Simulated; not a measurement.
Runs of the program on CaNi2. The structure is cubic, space group Fd-3m (No. 227). The conventional cell has a = 7.125 Å, b = 7.125 Å, c = 7.125 Å, α = 90.00°, β = 90.00°, γ = 90.00°. Ni (site symmetry -3m) is surrounded by 6 Ni at 2.52 Å. Around Ca (site symmetry -43m) lie 12 Ni at 2.95 Å and 4 Ca at 3.09 Å. The cell is a database's computed one.

```csv
task,level,cell,cutoff (eV),points for each segment of the path,gap on the mesh (eV),pressure (GPa),moment (μB)
band structure,r2SCAN,as given,500,14,none,(a),0.74
band structure,RPBE,as given,420,14,none,6.7,0.00
relaxation of cell and atoms,SVWN5,relaxed,420,-,none,0.0,0.00
band structure,BLYP,as given,420,14,none,7.0,0.00
band structure,PBEsol,as given,420,14,none,(b),0.00
```

Alike in all rows: potentials or basis built-in PAW; spin collinear, ferromagnetic start; k mesh 7 × 7 × 7; smearing fermi-dirac 0.05 eV.

Task: Estimate the missing entries.

Result: (a) -0.2; (b) -2.5.

Caveats: the PAW data sets come from PBE, with cores solved anew for the run's functional, which leaves a small shift of forces and pressure; the starting moments weren't kept (some runs); the magnetic or orbital state may not be the lowest (some runs); the plane-wave basis is chosen anew once the cell has moved, so the energies of steps on either side of that aren't comparable (some runs).

A gap of «none» marks a metal or a gap under the smearing width.

Runs at the PBE level aren't shown here.

Wall time of the runs with 6 atoms in the input: BLYP band structure, 83 s; RPBE band structure, 1.8 min; PBEsol band structure, 2 min; SVWN5 cell relaxation, 2.3 min; r2SCAN band structure, 2.7 min. They ran on 2 threads of Intel Xeon at 2.5 GHz (Skylake/Cascade Lake). Each time covers all that its run computed. The hosts were shared with other jobs. The program was a development build.
